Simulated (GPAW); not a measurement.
# Al (P6_3/mmc) in GPAW: further runs

The runs below take Al through relaxation of cell and atoms, with PBEsol.

All numbers are computed with GPAW 26.7.0; they aren't measurements. Logs are shortened: lines on timing, memory, paths and dates and some standing lists are left out, and cuts for length are marked. The log counts tension as positive stress, the text compression.

### Step 1. The crystal as given

The structure is hexagonal, space group P6_3/mmc (No. 194). Conventional cell: a = 2.827 Å, b = 2.827 Å, c = 9.186 Å, α = 90.00°, β = 90.00°, γ = 120.00°. Al (site symmetry -6m2) is surrounded by 12 Al at 2.82 to 2.83 Å. Around Al (site symmetry -3m) lie 12 Al at 2.82 to 2.83 Å.

This isn't the form of Al at room conditions, which is fcc.

### Step 2. Relaxation of cell and atoms, PBEsol, target pressure 10 GPa, at which the enthalpy is minimised

Contents of run.py:

```python
from ase import Atoms
from ase.filters import FrechetCellFilter
from ase.io import write
from ase.optimize import BFGS
from ase.units import GPa
from gpaw import GPAW, PW, setup_paths

setup_paths.insert(0, '.')

atoms = Atoms(['Al', 'Al', 'Al', 'Al'],
              cell=[[2.8270770242, 0.0, 0.0],
                    [-1.4135385121, 2.4483205214, 0.0],
                    [0.0, 0.0, 9.18599307]],
              scaled_positions=[[0.6666666667, 0.3333333333, 0.75],
                                [0.0, 0.0, 0.5],
                                [0.3333333333, 0.6666666667, 0.25],
                                [0.0, 0.0, 0.0]],
              pbc=True)

calc = GPAW(mode=PW(600),
            xc='PBEsol',
            kpts={'size': (9, 9, 3), 'gamma': True},
            occupations={'name': 'fermi-dirac', 'width': 0.05},
            nbands=16,
            convergence={'density': 1e-05, 'forces': 0.0001},
            maxiter=150,
            txt='gpaw.txt')
atoms.calc = calc
opt = BFGS(FrechetCellFilter(atoms, scalar_pressure=10 * GPa), trajectory='relax.traj', logfile='-')
done = opt.run(fmax=0.02, steps=60)
calc.write('gs.gpw')
write('result.traj', atoms)
print('Converged:', done)
print('Cell:', atoms.cell.cellpar().round(4))
print('Volume:', round(atoms.get_volume(), 4))
print(atoms.get_scaled_positions().round(5))
```

Potentials or basis: PAW data sets generated in the run's folder for this functional, pw.

Launch:

```bash
$ gpaw-setup -f PBEsol Al
$ OMP_NUM_THREADS=1 python run.py
```

gpaw.txt:

```text
__  _  _
 | _ |_)|_||  |
 |__||  | ||/\| - 26.7.0

Input parameters:
  mode=PW(ecut=600.0),
  convergence={'density': 1e-05, 'forces': 0.0001},
  kpts=MonkhorstPack(size=(9, 9, 3), gamma=True),
  maxiter=150,
  nbands=16,
  occupations=Occupations(name='fermi-dirac', width=0.05),
  xc=XC(name='PBEsol')

Diagonalizing LCAO Hamiltonian
Converting LCAO to pw mode

           Al

       Al

        Al

       Al

Atoms  # Å, Bohr magnetons
|   | symbol |         x |        y |        z |    initial magnetic moments |
|---|--------|-----------|----------|----------|-----------------------------|
| 0 |     Al |  1.413539 | 0.816107 | 6.889495 | ( 0.0000,  0.0000,  0.0000) |
| 1 |     Al |  0.000000 | 0.000000 | 4.592997 | ( 0.0000,  0.0000,  0.0000) |
| 2 |     Al | -0.000000 | 1.632214 | 2.296498 | ( 0.0000,  0.0000,  0.0000) |
| 3 |     Al |  0.000000 | 0.000000 | 0.000000 | ( 0.0000,  0.0000,  0.0000) |

Unit cell  # Å
| periodic |         x |        y |        z |  lengths |     angles |
|----------|-----------|----------|----------|----------|------------|
|      yes |  2.827077 | 0.000000 | 0.000000 | 2.827077 |  90.000000 |
|      yes | -1.413539 | 2.448321 | 0.000000 | 2.827077 |  90.000000 |
|      yes |  0.000000 | 0.000000 | 9.185993 | 9.185993 | 120.000000 |

Number of symmetries: 12
Symmetry operations  # r_c * U_cc + t_c -> r_c
|    | kind |            matrix            |
|----|------|------------------------------|
|  0 |  σ   |  1, 1, 0,  0,-1, 0,  0, 0, 1 |
|  1 |  S6  |  1, 1, 0, -1, 0, 0,  0, 0,-1 |
|  2 |  E   |  1, 0, 0,  0, 1, 0,  0, 0, 1 |
|  3 |  C2  |  1, 0, 0, -1,-1, 0,  0, 0,-1 |
|  4 |  C2  |  0, 1, 0,  1, 0, 0,  0, 0,-1 |
|  5 |  C3  |  0, 1, 0, -1,-1, 0,  0, 0, 1 |
|  6 |  S6  |  0,-1, 0,  1, 1, 0,  0, 0,-1 |
|  7 |  σ   |  0,-1, 0, -1, 0, 0,  0, 0, 1 |
|  8 |  σ   | -1, 0, 0,  1, 1, 0,  0, 0, 1 |
|  9 |  i   | -1, 0, 0,  0,-1, 0,  0, 0,-1 |
| 10 |  C3  | -1,-1, 0,  1, 0, 0,  0, 0, 1 |
| 11 |  C2  | -1,-1, 0,  0, 1, 0,  0, 0,-1 |
[... 160 lines left out ...]
No gap
No difference between direct/indirect transitions

Stress tensor  # eV/Ang^3
|         x |         y |         z |
|-----------|-----------|-----------|
| -0.003522 | -0.000000 |  0.000000 |
| -0.000000 | -0.003522 |  0.000000 |
|  0.000000 |  0.000000 | -0.026201 |

Forces  # eV/Ang
|        x |       y |        z |
|----------|---------|----------|
| -0.00000 | 0.00000 |  0.00000 |  # Al   0
| -0.00000 | 0.00000 |  0.00000 |  # Al   1
|  0.00000 | 0.00000 | -0.00000 |  # Al   2
| -0.00000 | 0.00000 |  0.00000 |  # Al   3

Interpolating wave functions to new cell

           Al

       Al

        Al

       Al

Atoms  # Å, Bohr magnetons
|   | symbol |         x |         y |         z |    initial magnetic moments |
|---|--------|-----------|-----------|-----------|-----------------------------|
| 0 |     Al |  1.408820 |  0.813383 |  6.875346 | ( 0.0000,  0.0000,  0.0000) |
| 1 |     Al | -0.000000 | -0.000000 |  4.583564 | ( 0.0000,  0.0000,  0.0000) |
| 2 |     Al | -0.000000 |  1.626766 |  2.291782 | ( 0.0000,  0.0000,  0.0000) |
| 3 |     Al | -0.000000 |  0.000000 | -0.000000 | ( 0.0000,  0.0000,  0.0000) |

Unit cell  # Å
| periodic |         x |         y |         z |  lengths |     angles |
|----------|-----------|-----------|-----------|----------|------------|
|      yes |  2.817641 |  0.000000 | -0.000000 | 2.817641 |  90.000000 |
|      yes | -1.408820 |  2.440149 | -0.000000 | 2.817641 |  90.000000 |
|      yes |  0.000000 | -0.000000 |  9.167128 | 9.167128 | 120.000000 |

Number of symmetries: 12
Symmetry operations  # r_c * U_cc + t_c -> r_c
|    | kind |            matrix            |
|----|------|------------------------------|
|  0 |  σ   |  1, 1, 0,  0,-1, 0,  0, 0, 1 |
|  1 |  S6  |  1, 1, 0, -1, 0, 0,  0, 0,-1 |
|  2 |  E   |  1, 0, 0,  0, 1, 0,  0, 0, 1 |
|  3 |  C2  |  1, 0, 0, -1,-1, 0,  0, 0,-1 |
|  4 |  C2  |  0, 1, 0,  1, 0, 0,  0, 0,-1 |
|  5 |  C3  |  0, 1, 0, -1,-1, 0,  0, 0, 1 |
|  6 |  S6  |  0,-1, 0,  1, 1, 0,  0, 0,-1 |
|  7 |  σ   |  0,-1, 0, -1, 0, 0,  0, 0, 1 |
|  8 |  σ   | -1, 0, 0,  1, 1, 0,  0, 0, 1 |
|  9 |  i   | -1, 0, 0,  0,-1, 0,  0, 0,-1 |
| 10 |  C3  | -1,-1, 0,  1, 0, 0,  0, 0, 1 |
| 11 |  C2  | -1,-1, 0,  0, 1, 0,  0, 0,-1 |
[... 185 lines left out ...]
       Al

Atoms  # Å, Bohr magnetons
|   | symbol |         x |        y |         z |    initial magnetic moments |
|---|--------|-----------|----------|-----------|-----------------------------|
| 0 |     Al |  1.368116 | 0.789882 |  6.755863 | ( 0.0000,  0.0000,  0.0000) |
| 1 |     Al |  0.000000 | 0.000000 |  4.503909 | ( 0.0000,  0.0000,  0.0000) |
| 2 |     Al | -0.000000 | 1.579765 |  2.251954 | ( 0.0000,  0.0000,  0.0000) |
| 3 |     Al |  0.000000 | 0.000000 | -0.000000 | ( 0.0000,  0.0000,  0.0000) |

Unit cell  # Å
| periodic |         x |         y |        z |  lengths |     angles |
|----------|-----------|-----------|----------|----------|------------|
|      yes |  2.736233 | -0.000000 | 0.000000 | 2.736233 |  90.000000 |
|      yes | -1.368116 |  2.369647 | 0.000000 | 2.736233 |  90.000000 |
|      yes | -0.000000 | -0.000000 | 9.007817 | 9.007817 | 120.000000 |

Number of symmetries: 12
Symmetry operations  # r_c * U_cc + t_c -> r_c
|    | kind |            matrix            |
|----|------|------------------------------|
|  0 |  σ   |  1, 1, 0,  0,-1, 0,  0, 0, 1 |
|  1 |  S6  |  1, 1, 0, -1, 0, 0,  0, 0,-1 |
|  2 |  E   |  1, 0, 0,  0, 1, 0,  0, 0, 1 |
|  3 |  C2  |  1, 0, 0, -1,-1, 0,  0, 0,-1 |
|  4 |  C2  |  0, 1, 0,  1, 0, 0,  0, 0,-1 |
|  5 |  C3  |  0, 1, 0, -1,-1, 0,  0, 0, 1 |
|  6 |  S6  |  0,-1, 0,  1, 1, 0,  0, 0,-1 |
|  7 |  σ   |  0,-1, 0, -1, 0, 0,  0, 0, 1 |
|  8 |  σ   | -1, 0, 0,  1, 1, 0,  0, 0, 1 |
|  9 |  i   | -1, 0, 0,  0,-1, 0,  0, 0,-1 |
| 10 |  C3  | -1,-1, 0,  1, 0, 0,  0, 0, 1 |
| 11 |  C2  | -1,-1, 0,  0, 1, 0,  0, 0,-1 |
[... 622 lines left out ...]
       Al

Atoms  # Å, Bohr magnetons
|   | symbol |         x |        y |         z |    initial magnetic moments |
|---|--------|-----------|----------|-----------|-----------------------------|
| 0 |     Al |  1.371073 | 0.791589 |  6.773720 | ( 0.0000,  0.0000,  0.0000) |
| 1 |     Al |  0.000000 | 0.000000 |  4.515813 | ( 0.0000,  0.0000,  0.0000) |
| 2 |     Al | -0.000000 | 1.583178 |  2.257906 | ( 0.0000,  0.0000,  0.0000) |
| 3 |     Al |  0.000000 | 0.000000 | -0.000000 | ( 0.0000,  0.0000,  0.0000) |

Unit cell  # Å
| periodic |         x |        y |         z |  lengths |     angles |
|----------|-----------|----------|-----------|----------|------------|
|      yes |  2.742145 | 0.000000 | -0.000000 | 2.742145 |  90.000000 |
|      yes | -1.371073 | 2.374767 |  0.000000 | 2.742145 |  90.000000 |
|      yes | -0.000000 | 0.000000 |  9.031626 | 9.031626 | 120.000000 |

Number of symmetries: 12
Symmetry operations  # r_c * U_cc + t_c -> r_c
|    | kind |            matrix            |
|----|------|------------------------------|
|  0 |  σ   |  1, 1, 0,  0,-1, 0,  0, 0, 1 |
|  1 |  S6  |  1, 1, 0, -1, 0, 0,  0, 0,-1 |
|  2 |  E   |  1, 0, 0,  0, 1, 0,  0, 0, 1 |
|  3 |  C2  |  1, 0, 0, -1,-1, 0,  0, 0,-1 |
|  4 |  C2  |  0, 1, 0,  1, 0, 0,  0, 0,-1 |
|  5 |  C3  |  0, 1, 0, -1,-1, 0,  0, 0, 1 |
|  6 |  S6  |  0,-1, 0,  1, 1, 0,  0, 0,-1 |
|  7 |  σ   |  0,-1, 0, -1, 0, 0,  0, 0, 1 |
|  8 |  σ   | -1, 0, 0,  1, 1, 0,  0, 0, 1 |
|  9 |  i   | -1, 0, 0,  0,-1, 0,  0, 0,-1 |
| 10 |  C3  | -1,-1, 0,  1, 0, 0,  0, 0, 1 |
| 11 |  C2  | -1,-1, 0,  0, 1, 0,  0, 0,-1 |
[... 184 lines left out ...]
       Al

Atoms  # Å, Bohr magnetons
|   | symbol |         x |        y |         z |    initial magnetic moments |
|---|--------|-----------|----------|-----------|-----------------------------|
| 0 |     Al |  1.370773 | 0.791416 |  6.778891 | ( 0.0000,  0.0000,  0.0000) |
| 1 |     Al |  0.000000 | 0.000000 |  4.519261 | ( 0.0000,  0.0000,  0.0000) |
| 2 |     Al | -0.000000 | 1.582832 |  2.259630 | ( 0.0000,  0.0000,  0.0000) |
| 3 |     Al |  0.000000 | 0.000000 | -0.000000 | ( 0.0000,  0.0000,  0.0000) |

Unit cell  # Å
| periodic |         x |        y |         z |  lengths |     angles |
|----------|-----------|----------|-----------|----------|------------|
|      yes |  2.741546 | 0.000000 | -0.000000 | 2.741546 |  90.000000 |
|      yes | -1.370773 | 2.374248 |  0.000000 | 2.741546 |  90.000000 |
|      yes | -0.000000 | 0.000000 |  9.038522 | 9.038522 | 120.000000 |

Number of symmetries: 12
Symmetry operations  # r_c * U_cc + t_c -> r_c
|    | kind |            matrix            |
|----|------|------------------------------|
|  0 |  σ   |  1, 1, 0,  0,-1, 0,  0, 0, 1 |
|  1 |  S6  |  1, 1, 0, -1, 0, 0,  0, 0,-1 |
|  2 |  E   |  1, 0, 0,  0, 1, 0,  0, 0, 1 |
|  3 |  C2  |  1, 0, 0, -1,-1, 0,  0, 0,-1 |
|  4 |  C2  |  0, 1, 0,  1, 0, 0,  0, 0,-1 |
|  5 |  C3  |  0, 1, 0, -1,-1, 0,  0, 0, 1 |
|  6 |  S6  |  0,-1, 0,  1, 1, 0,  0, 0,-1 |
|  7 |  σ   |  0,-1, 0, -1, 0, 0,  0, 0, 1 |
|  8 |  σ   | -1, 0, 0,  1, 1, 0,  0, 0, 1 |
|  9 |  i   | -1, 0, 0,  0,-1, 0,  0, 0,-1 |
| 10 |  C3  | -1,-1, 0,  1, 0, 0,  0, 0, 1 |
| 11 |  C2  | -1,-1, 0,  0, 1, 0,  0, 0,-1 |
[... 157 lines left out ...]
No gap
No difference between direct/indirect transitions

Stress tensor  # eV/Ang^3
|         x |         y |         z |
|-----------|-----------|-----------|
| -0.062921 | -0.000000 |  0.000000 |
| -0.000000 | -0.062921 |  0.000000 |
|  0.000000 |  0.000000 | -0.063433 |

Forces  # eV/Ang
|       x |       y |        z |
|---------|---------|----------|
| 0.00000 | 0.00000 | -0.00000 |  # Al   0
| 0.00000 | 0.00000 |  0.00000 |  # Al   1
| 0.00000 | 0.00000 |  0.00000 |  # Al   2
| 0.00000 | 0.00000 |  0.00000 |  # Al   3

# Writing to gs.gpw (mode='')
```

Wall time 75 s (1 thread of Arm Neoverse V2, shared host); peak memory 0.24 GiB.

Results:

```yaml
Free_energy: -16.1138 eV
Relaxed_volume: 14.71 Å³/atom
Relaxed_cell: a = 2.742 Å, b = 2.742 Å, c = 9.039 Å, α = 90.00°, β = 90.00°, γ = 120.00°
Space_group_after_relaxing_to_0.05_Å: P6_3/mmc (No. 194)
Energy_change_on_relaxing_the_enthalpy_is_what_falls: +39.6 meV/atom
Ionic_steps: 7
Pressure_after_relaxing: 10.1 GPa
Band_gap_on_the_k_mesh: none (metal or under the smearing width)
```

Stress tensor (GPa, compression positive):
```
10.08  0.00  0.00
 0.00 10.08  0.00
 0.00  0.00 10.16
```

Step by step:
| step | energy change (eV) | largest force (eV/Å) | pressure (GPa) | volume (Å³) |
| --- | --- | --- | --- | --- |
| 1 | 0.0000 | 0.0000 | 1.78 | 63.58 |
| 2 | 0.0061 | 0.0000 | 2.57 | 63.03 |
| 3 | 0.1863 | 0.0000 | 11.01 | 58.41 |
| 4 | 0.1558 | 0.0000 | 9.99 | 58.88 |
| 5 | 0.1574 | 0.0000 | 10.05 | 58.85 |
| 6 | 0.1595 | 0.0000 | 10.14 | 58.81 |
| 7 | 0.1584 | 0.0000 | 10.11 | 58.83 |

Final structure:
```
Al
1.0
     2.74155    0.00000    0.00000
    -1.37077    2.37425    0.00000
     0.00000    0.00000    9.03852
Al
4
Direct
  0.66667 0.33333 0.75000
  0.00000 0.00000 0.50000
  0.33333 0.66667 0.25000
  0.00000 0.00000 0.00000
```

Caveat: the real-space grid changes only in steps as the cell moves.

### Step 3. Relaxation of cell and atoms, PBEsol, target pressure 20 GPa, at which the enthalpy is minimised

run.py, as its differences from that of step 2:

```diff
@@ -28,3 +28,3 @@
 atoms.calc = calc
-opt = BFGS(FrechetCellFilter(atoms, scalar_pressure=10 * GPa), trajectory='relax.traj', logfile='-')
+opt = BFGS(FrechetCellFilter(atoms, scalar_pressure=20 * GPa), trajectory='relax.traj', logfile='-')
 done = opt.run(fmax=0.02, steps=60)
```

Potentials or basis: PAW data sets generated in the run's folder for this functional, pw.

Launch:

```bash
$ gpaw-setup -f PBEsol Al
$ OMP_NUM_THREADS=1 python run.py
```

gpaw.txt:

```text
__  _  _
 | _ |_)|_||  |
 |__||  | ||/\| - 26.7.0

Input parameters:
  mode=PW(ecut=600.0),
  convergence={'density': 1e-05, 'forces': 0.0001},
  kpts=MonkhorstPack(size=(9, 9, 3), gamma=True),
  maxiter=150,
  nbands=16,
  occupations=Occupations(name='fermi-dirac', width=0.05),
  xc=XC(name='PBEsol')

Diagonalizing LCAO Hamiltonian
Converting LCAO to pw mode

           Al

       Al

        Al

       Al

Atoms  # Å, Bohr magnetons
|   | symbol |         x |        y |        z |    initial magnetic moments |
|---|--------|-----------|----------|----------|-----------------------------|
| 0 |     Al |  1.413539 | 0.816107 | 6.889495 | ( 0.0000,  0.0000,  0.0000) |
| 1 |     Al |  0.000000 | 0.000000 | 4.592997 | ( 0.0000,  0.0000,  0.0000) |
[... 447 lines left out ...]

Number of symmetries: 12
Symmetry operations  # r_c * U_cc + t_c -> r_c
|    | kind |            matrix            |
|----|------|------------------------------|
|  0 |  σ   |  1, 1, 0,  0,-1, 0,  0, 0, 1 |
|  1 |  S6  |  1, 1, 0, -1, 0, 0,  0, 0,-1 |
|  2 |  E   |  1, 0, 0,  0, 1, 0,  0, 0, 1 |
|  3 |  C2  |  1, 0, 0, -1,-1, 0,  0, 0,-1 |
|  4 |  C2  |  0, 1, 0,  1, 0, 0,  0, 0,-1 |
|  5 |  C3  |  0, 1, 0, -1,-1, 0,  0, 0, 1 |
|  6 |  S6  |  0,-1, 0,  1, 1, 0,  0, 0,-1 |
|  7 |  σ   |  0,-1, 0, -1, 0, 0,  0, 0, 1 |
|  8 |  σ   | -1, 0, 0,  1, 1, 0,  0, 0, 1 |
[... 767 lines left out ...]
SCF iterations
|iter     | |      energy | eigst |  dens |force |
|---------|-|-------------|-------|-------|------|
|iter:   1| |  -15.744093 | -6.16 |       |      |
|iter:   2| |  -15.744093 | -8.65c| -3.85 |      |
|iter:   3| |  -15.744093c| -7.59c| -3.88 |      |
|iter:   4| |  -15.744093c| -8.21c| -4.52 |      |
|iter:   5| |  -15.744093c| -9.25c| -5.33c|      |
|iter:   6| |  -15.744093c| -9.79c| -5.37c|-3.92 |
|iter:   7| |  -15.744093c|-10.46c| -6.05c|-5.32c|

Converged in 7 steps
Energy contributions relative to reference atoms: (reference = -26360.510908)

Energy contributions:
  Kinetic:          47.044870
  Coulomb:         -31.621267
  Zero:             -0.051158
  External:          0.000000
  Xc:              -31.110662
  Entropy:          -0.011752
  Spinorbit:         0.000000
  ----------------------------
  Free energy:     -15.749969
  Extrapolated:    -15.744093
[... 249 lines left out ...]
Forces  # eV/Ang
|        x |        y |        z |
|----------|----------|----------|
| -0.00000 |  0.00000 | -0.00000 |  # Al   0
|  0.00000 | -0.00000 |  0.00000 |  # Al   1
|  0.00000 |  0.00000 |  0.00000 |  # Al   2
| -0.00000 |  0.00000 |  0.00000 |  # Al   3

# Writing to gs.gpw (mode='')
```

stdout:

```text
Step          Energy          fmax
BFGS:    0       -8.336725        1.928245
BFGS:    1       -8.469884        1.708829
BFGS:    2       -8.892844        0.193651
BFGS:    3       -8.897526        0.035233
BFGS:    4       -8.897603        0.026982
BFGS:    5       -8.897619        0.025805
BFGS:    6       -8.897666        0.010857
Converged: True
Cell: [  2.6815   2.6815   8.814   90.      90.     120.    ]
Volume: 54.8863
[[0.66667 0.33333 0.75   ]
 [0.      0.      0.5    ]
 [0.33333 0.66667 0.25   ]
 [0.      0.      0.     ]]
```

It took 73 s on 1 thread of Arm Neoverse V2, shared host; peak memory 0.21 GiB.

Results:

```yaml
Free_energy: -15.7491 eV
Relaxed_volume: 13.72 Å³/atom
Relaxed_cell: a = 2.682 Å, b = 2.682 Å, c = 8.814 Å, α = 90.00°, β = 90.00°, γ = 120.00°
Space_group_after_relaxing_to_0.05_Å: P6_3/mmc (No. 194)
Energy_change_on_relaxing_the_enthalpy_is_what_falls: +130.5 meV/atom
Ionic_steps: 7
Pressure_after_relaxing: 20.1 GPa
Band_gap_on_the_k_mesh: none (metal or under the smearing width)
```

Step by step:
| step | energy change (eV) | largest force (eV/Å) | pressure (GPa) | volume (Å³) |
| --- | --- | --- | --- | --- |
| 1 | 0.0000 | 0.0000 | 1.78 | 63.58 |
| 2 | 0.0186 | 0.0000 | 3.58 | 62.36 |
| 3 | 0.6122 | 0.0000 | 22.18 | 54.20 |
| 4 | 0.5097 | 0.0000 | 19.77 | 54.98 |
| 5 | 0.5199 | 0.0000 | 20.01 | 54.90 |
| 6 | 0.5210 | 0.0000 | 20.04 | 54.89 |
| 7 | 0.5218 | 0.0000 | 20.07 | 54.89 |

Final structure:
```
Al
1.0
     2.68151    0.00000    0.00000
    -1.34075    2.32225    0.00000
     0.00000    0.00000    8.81404
Al
4
Direct
  0.66667 0.33333 0.75000
  0.00000 0.00000 0.50000
  0.33333 0.66667 0.25000
  0.00000 0.00000 0.00000
```

Caveat: the real-space grid changes only in steps as the cell moves.

### Step 4. Relaxation of cell and atoms, PBEsol, target pressure 30 GPa, at which the enthalpy is minimised

run.py, as its differences from that of step 3:

```diff
@@ -28,3 +28,3 @@
 atoms.calc = calc
-opt = BFGS(FrechetCellFilter(atoms, scalar_pressure=20 * GPa), trajectory='relax.traj', logfile='-')
+opt = BFGS(FrechetCellFilter(atoms, scalar_pressure=30 * GPa), trajectory='relax.traj', logfile='-')
 done = opt.run(fmax=0.02, steps=60)
```

Launch:

```bash
$ gpaw-setup -f PBEsol Al
$ OMP_NUM_THREADS=1 python run.py
```

Run time: 75 s. Hardware: 1 thread of Arm Neoverse V2, shared host; peak memory 0.23 GiB.

It converged, with:

- Free energy: -15.2961 eV
- Relaxed volume: 12.99 Å³/atom
- Relaxed cell: a = 2.634 Å, b = 2.634 Å, c = 8.650 Å, α = 90.00°, β = 90.00°, γ = 120.00°
- Space group after relaxing (to 0.05 Å): P6_3/mmc (No. 194)
- Energy change on relaxing (the enthalpy is what falls): +243.7 meV/atom
- Ionic steps: 7
- Pressure after relaxing: 30.0 GPa
- Band gap on the k mesh: none (metal or under the smearing width)

The path:
| step | energy change (eV) | largest force (eV/Å) | pressure (GPa) | volume (Å³) |
| --- | --- | --- | --- | --- |
| 1 | 0.0000 | 0.0000 | 1.78 | 63.58 |
| 2 | 0.0353 | 0.0000 | 4.63 | 61.70 |
| 3 | 0.7224 | 0.0000 | 24.63 | 53.45 |
| 4 | 1.0160 | 0.0000 | 30.83 | 51.75 |
| 5 | 0.9753 | 0.0000 | 30.00 | 51.96 |
| 6 | 0.9753 | 0.0000 | 30.00 | 51.96 |
| 7 | 0.9749 | 0.0000 | 30.00 | 51.96 |

Final structure:
```
Al
1.0
     2.63371    0.00000    0.00000
    -1.31685    2.28086    0.00000
     0.00000    0.00000    8.65038
Al
4
Direct
  0.66667 0.33333 0.75000
  0.00000 0.00000 0.50000
  0.33333 0.66667 0.25000
  0.00000 0.00000 0.00000
```

Levels at points of the mesh, in eV from the Fermi level:
```
           k point  band 2  band 3  band 4  band 5  band 6  band 7  band 8  band 9  band 10  band 11
(0.00, 0.00, 0.00)  -10.83  -10.81   -5.51   -4.70    3.93    3.95   12.60   12.60    12.77    12.77
```

Caveat: the real-space grid changes only in steps as the cell moves; the volume moved by over 15 % at a fixed basis, so the end points are rough.

### Step 5. Overview

| cell | target pressure | gap on the mesh (eV) | pressure (GPa) |
| --- | --- | --- | --- |
| relaxed to 10 GPa | 10 GPa | none | 10.1 |
| relaxed to 20 GPa | 20 GPa | none | 20.1 |
| relaxed to 30 GPa | 30 GPa | none | 30.0 |

Alike in all rows: task relaxation of cell and atoms; level PBEsol; potentials or basis PAW data sets generated in the run's folder for this functional, pw; no spin polarisation; k mesh 9 × 9 × 3; cutoff (eV) 600; smearing fermi-dirac 0.05 eV.

Caveats: the real-space grid changes only in steps as the cell moves; the volume moved by over 15 % at a fixed basis, so the end points are rough (some runs).

Total energies depend on the potentials used, so only differences within one code and one set of settings carry meaning.
